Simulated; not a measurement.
**YbAg: all-electron results**

```xyz
2
Lattice="3.6438 0.0000 0.0000 0.0000 3.6438 0.0000 0.0000 0.0000 3.6438" Properties=species:S:1:pos:R:3 pbc="T T T"
Yb    1.8219    1.8219    1.8219
Ag    0.0000    0.0000    0.0000
```

Atom numbers follow the list: Yb1, Ag2.

The cell is the one relaxed in the Materials Project (mp-2266), not relaxed further here; entries there can be hypothetical.

Semilocal functionals without a Hubbard term describe localised f shells poorly; where the shell is localised, the real material differs.

No spin–orbit coupling, which matters for the heavy atoms here.

Levels of theory: DFT, LDA, all-electron LAPW, scalar-relativistic; DFT, LDA, PAW with the program's default frozen-core files, scalar-relativistic.

For LAPW: a Γ-centred 10×10×10 k mesh, Fermi–Dirac smearing of 0.05 eV, basis error target 1 meV/atom, no spin polarisation. PAW takes a cutoff of 420 eV at this cell (files made with PBE, cores remade for this functional). The runs share mesh, smearing and spin set-up. Values come from LAPW unless marked.

```json
{
 "Löwdin charges (with 0.10 e of the cell spilling out of the atomic basis, so their sizes and signs hang on that basis)": "Yb1 -0.40, Ag2 0.50 e",
 "Volume per atom": "24.19 Å³"
}
```

Q: Give the computed value. Pressure at this cell.

A: -5.55 GPa.

Q: Give the computed value. Density of states at the Fermi level (0.2 eV bin).

A: 2.81 states/eV per cell.

Q: Give the computed value. Bader charges (from the PAW run).

A: Yb1 +1.15, Ag2 -1.15 e.

Q: Give the computed value. Band gap.

A: none: with an odd electron count and no spin polarisation the bands can't all be full, a metal in this set-up (spin order or a larger cell could open a gap).

Cost: of two timed runs behind this (inputs of 2 atoms), the shorter needed 17 s of wall time and the longer 44 s, on one thread of Arm Neoverse V1. Launch command: `dft run input.yaml --threads 1 --pin off --max-ram 3072MiB --backend cpu --events-out ev --progress --plain --runs-dir out`. The hosts were shared, and the program was a development build.
